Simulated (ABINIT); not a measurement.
VS2:

```
V S
1.0
     3.26967    0.00000    0.00000
    -1.63483    2.83161    0.00000
     0.00000    0.00000    5.93307
V S
1 2
Direct
  0.00000 0.00000 0.00000
  0.33333 0.66667 0.23938
  0.66667 0.33333 0.76062
```

The cell is a database's computed one.

Base run:

| Quantity | Value |
| --- | --- |
| Program | ABINIT 10.8.3 (patched build) |
| Functional | PBE |
| Potentials or basis | JTH PAW PBE v2.0 |
| Cutoff | 544 eV |
| k mesh | 7 × 7 × 4 |
| Occupations | fermi-dirac, width 0.05 eV |
| Spin | collinear spin, ferromagnetic start |
| Starting moments | [2.0, 0.0, 0.0] μB |

Its results: band gap on the k mesh none (metal or under the smearing width); pressure -0.6 GPa; net moment 0.69 μB per cell; site moments V +0.67; S -0.03 μB; largest force 0.209 eV/Å.

After a change of settings the same cell gave: band gap on the k mesh none (metal or under the smearing width); pressure -8.1 GPa; net moment 0.51 μB per cell; site moments V +0.46; S -0.01 μB; largest force 0.200 eV/Å. Which change was it?
A. k mesh from 7 × 7 × 4 to 5 × 5 × 3
B. functional from PBE to LDA; potentials or basis from JTH PAW PBE v2.0 to JTH PAW LDA v2.0
C. functional from PBE to PBEsol; k mesh from 7 × 7 × 4 to 4 × 4 × 2
D. k mesh from 7 × 7 × 4 to 4 × 4 × 2

B.

Caveats: this functional lacks dispersion, which binds the layers, so the pressure and a relaxed spacing across them are unreliable (some runs).

Wall-clock times with 3 atoms in the input: PBE single point (3 runs), 44 to 91 s each; LDA single point, 71 s; PBEsol single point, 1.7 min. They ran on one thread of Arm Neoverse V1. Launch command: `abinit run.abi > log 2>&1`. The times give a sense of scale, and aren't a controlled comparison. The hosts were shared, so the times are rough.
